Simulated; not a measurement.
HfBrN: all-electron results

```xyz
6
Lattice="3.5609 0.0000 0.0000 0.0000 4.1165 0.0000 0.0000 0.0000 8.6440" Properties=species:S:1:pos:R:3 pbc="T T T"
Hf    0.0000    2.0583    0.8644
Hf    1.7805    0.0000    7.7796
Br    1.7805    2.0583    2.9329
Br    0.0000    0.0000    5.7111
N     1.7805    2.0583    8.2896
N     0.0000    0.0000    0.3544
```

Atom numbers follow the list: Hf1, Hf2, Br3, Br4, N5, N6.

The cell is COD entry 1532008, as deposited and not checked against the literature; nothing was relaxed.

No spin–orbit coupling, which matters for the heavy atoms here.

All numbers are computed: DFT, PBE, all-electron LAPW, scalar-relativistic; DFT, PBE, PAW with the program's default frozen-core files, scalar-relativistic.

For LAPW: a Γ-centred 6×5×3 k mesh, Fermi–Dirac smearing of 0.01 eV, basis error target 1 meV/atom, no spin polarisation. PAW takes a cutoff of 420 eV at this cell. The runs share mesh, smearing and spin set-up. Values come from LAPW unless marked.

| Item | Value |
| --- | --- |
| Pressure at this cell | 17.8 kbar |
| Band gap | 2.07 eV, direct at Γ |
| Stress xx, yy, zz (compression positive) | 1.04, 2.91, 1.40 GPa |
| Largest force | 0.386 eV/Å on N5 |
| Löwdin charges (with 0.18 e of the cell spilling out of the atomic basis, so their sizes and signs hang on that basis) | Hf1 1.06, Br3 -0.21, N5 -0.75 e |
| Bader charges (from the PAW run) | Hf1 +2.31, Br3 -0.62, N5 -1.69 e |
| Volume per atom | 21.12 Å³ |

Cost: of two timed runs behind this (inputs of 6 atoms), the shorter needed 58 s of wall time and the longer 3.3 min, on 2 threads (processor not recorded). The program was a development build.
